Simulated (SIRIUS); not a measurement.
Wanted: the native input for a SIRIUS 7.10.0 run.

| Property | Result |
| --- | --- |
| Task | single point |
| Functional | PBE |
| Potentials or basis | PseudoDojo 0.4.1 PBE standard (scalar relativistic) |
| Cutoff | 849 eV |
| Density cutoff | 3397 eV |
| k mesh | 7 × 7 × 7 |
| Occupations | fermi-dirac, width 0.05 eV |
| Spin | no spin polarisation |
| Libxc names | ["XC_GGA_X_PBE", "XC_GGA_C_PBE"] |
| Energy tol | 1e-08 Ha |
| Density tol | 1e-06 |
| Mixer | anderson |
| Mixing beta | 0.7 |
| Max scf | 100 |

The system is TlCl.

```
Tl Cl
1.0
     0.00000    3.21955    3.21955
     3.21955    0.00000    3.21955
     3.21955    3.21955    0.00000
Tl Cl
1 1
Direct
  0.99867 0.00773 0.98761
  0.50642 0.50327 0.49415
```

The cell comes from a database or a generator and needn't be the stable form of this composition.

The cell isn't the ideal one: atoms moved at random, drawn with an rms of 0.05 Å.

The input as run:

sirius.json

```json
{
  "control": {
    "processing_unit": "cpu",
    "verbosity": 2,
    "num_bands_to_print": 17,
    "print_forces": true,
    "print_stress": true
  },
  "parameters": {
    "electronic_structure_method": "pseudopotential",
    "xc_functionals": ["XC_GGA_X_PBE", "XC_GGA_C_PBE"],
    "gk_cutoff": 7.9,
    "pw_cutoff": 15.8,
    "ngridk": [7, 7, 7],
    "shiftk": [0, 0, 0],
    "smearing": "fermi_dirac",
    "smearing_width": 0.0018374661,
    "num_bands": 17,
    "num_mag_dims": 0,
    "num_dft_iter": 100,
    "energy_tol": 1e-08,
    "density_tol": 1e-06
  },
  "iterative_solver": {
    "type": "davidson",
    "min_tolerance": 1e-10
  },
  "mixer": {
    "type": "anderson",
    "beta": 0.7,
    "max_history": 8
  },
  "settings": {
    "tol_ne": 1e-10
  },
  "unit_cell": {
    "lattice_vectors": [
      [0.0, 6.084069189046, 6.084069189046],
      [6.084069189046, 0.0, 6.084069189046],
      [6.084069189046, 6.084069189046, 0.0]
    ],
    "atom_coordinate_units": "lattice",
    "atom_types": ["Tl", "Cl"],
    "atom_files": {
      "Tl": "Tl.json",
      "Cl": "Cl.json"
    },
    "atoms": {
      "Tl": [
        [-0.001332, 0.007733, -0.012386]
      ],
      "Cl": [
        [0.506421, 0.503271, 0.494153]
      ]
    }
  }
}
```

Potentials or basis: PseudoDojo 0.4.1 PBE standard (scalar relativistic).

Launch:

```console
$ upf_to_json Tl.upf
$ upf_to_json Cl.upf
$ OMP_NUM_THREADS=1 sirius.scf --input=sirius.json --output=out.json --task=0
```

It gave:

- Pressure: 0.8 GPa
- Largest force: 0.029 eV/Å
- Band gap on the k mesh: 2.73 eV

Caveat: spin-orbit coupling is left out, which as a rule narrows the gap of such compounds by several tenths of an eV; an odd mesh through Γ misses points on the zone boundary, where band edges often lie.

Run time: 6.2 min on 1 thread of Arm Neoverse V1, with other jobs on the host, peak memory 1.4 GiB.
